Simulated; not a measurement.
AlGaN2 (P-4m2), a vibration from a frozen displacement

Method: DFT PBE, scalar-relativistic, plane waves, PAW. Settings: plane waves to 420 eV, k-mesh 8×8×6 (Γ-centred), Gaussian smearing 0.05 eV. No spin polarisation. Energies are free energies at this smearing, counted from the undisturbed cell; pressure is positive in compression.

The undisturbed cell (as given, not relaxed at this level; it stands at 5.1 GPa, and it needn't be the usual structure):

```
CELL_PARAMETERS angstrom
3.14088 0.00000 0.00000
0.00000 3.14088 0.00000
0.00000 0.00000 4.42384
ATOMIC_POSITIONS crystal
Al 0.50000 0.50000 0.50000
Ga 0.00000 0.00000 0.00000
N 0.50000 0.00000 0.73826
N 0.00000 0.50000 0.26174
```

Every Ga atom is moved by x along the Cartesian unit vector (-0.805, 0.000, -0.593); the cell and all other atoms stay fixed. The cell's volume is 43.64 Å³; the moved atoms weigh 69.723 u together and the others 54.996 u.

| x (Å) | ΔE (meV/cell) | total force on the moved atoms along the move (eV/Å) | pressure (GPa) |
| --- | --- | --- | --- |
| -0.2000 | 258.67 | 2.3005 | 6.8510 |
| -0.1500 | 153.88 | 1.8774 | 6.1528 |
| -0.1000 | 72.43 | 1.3644 | 5.5883 |
| -0.0500 | 19.20 | 0.7453 | 5.2071 |
| 0.0000 | 0.00 | 0.0000 | 5.0661 |
| 0.0500 | 21.71 | -0.8961 | 5.2299 |
| 0.1000 | 92.62 | -1.9736 | 5.7713 |
| 0.1500 | 222.74 | -3.2713 | 6.7720 |
| 0.1750 | 313.70 | -4.0175 | 7.4730 |
| 0.2000 | 424.23 | -4.8380 | 8.3243 |

Question: What frequency belongs to this motion?

Answer: The force constant is k = −dF/dx = 16.413 eV/Å², from the parabola through x = -0.0500, 0 and 0.0500. In every cell the moved atoms swing against the rest, so the mass is μ = m₁m₂/(m₁ + m₂) = 30.745 u, and ν̃ = 521.5 cm⁻¹ × √(|k|/μ) = 381 cm⁻¹, at this cell's pressure of 5.1 GPa. The pattern needn't be a normal mode: ν̃² is then a weighted mean of the squared nonzero frequencies at the zone centre of this cell, taken without macroscopic field, so it lies between the lowest and the highest of them.

Question: How far does the harmonic law reach?

Answer: At x = -0.200 Å, kx²/2 = 328.27 meV against the computed 258.67 meV (-21.2 %): the well softens in this direction at large amplitude.

The well is markedly lopsided: at equal amplitude, positive x always costs more energy, reaching 424.23 meV at 0.2000 Å against 258.67 meV at -0.2000 Å. The geometry explains this. Positive x drives Ga straight at one of its four N neighbours, where Pauli repulsion between closed shells climbs steeply. Negative x stretches that bond and sends Ga towards the face formed by the other three, which shorten far less. A tetrahedral site has no inversion centre, so this cubic term is allowed.

The pressure rises for both signs of x, which means the restoring force stiffens on compression, as is usual for bond-stretching motion.

The 381 cm⁻¹ shouldn't be read as a Ga–N stretching frequency or as a sign of weak bonds, because Al moves together with N and adds to the inertia without straining the Al–N bonds. The displacement also mixes in-plane and axial components, which belong to different symmetry species in this tetragonal cell, so an observed line should not be assigned to it.

Cost: 10 of the runs behind this (PBE single point; inputs of 4 atoms) needed 2.1 to 5.1 s of wall time each (median 4.4 s), on one thread (processor not recorded). Launch command: `dft run input.yaml --threads 1 --pin off --max-ram 1228MiB --backend cpu --events-out ev --progress --plain --runs-dir out`. The program was a development build.
